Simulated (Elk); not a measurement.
Bi, 2 atoms in the cell. The typed cell holds 2 atoms: a = 4.729 Å, b = 4.729 Å, c = 4.729 Å, α = 57.30°, β = 57.30°, γ = 57.30°.  The cell isn't the ideal one: atoms moved at random, drawn with an rms of 0.05 Å.

- Program: Elk 11.2.3 (patched build)
- Task: single point
- Functional: PBEsol
- Potentials or basis: APW+lo converged
- rgkmax: 10
- k mesh: 7 × 7 × 7
- Occupations: fermi-dirac, width 0.05 eV
- Spin: no spin polarisation
- tasks: [0]
- Muffin-tin radii: Bi 2.65 bohr
- gmaxvr: 20
- lmaxapw: 10
- lmaxo: 10
- nrmtscf: 1.5
- nxlo: 2
- lorbcnd: yes
- nempty: 8
- epspot: 1e-06
- epsengy: 1e-05
- maxscl: 120
- tforce: yes

Potentials or basis: APW+lo converged.

Run with:

```console
$ OMP_NUM_THREADS=2 elk
```

Hardware: 2 threads of Arm Neoverse V1 (shared host).

Question: Estimate the wall time of this run.

Answer: Wall time 6.7 min on 2 threads of Arm Neoverse V1, with other jobs on the host, peak memory 0.38 GiB. Counts: scf iterations 17, k points 172, basis 733.
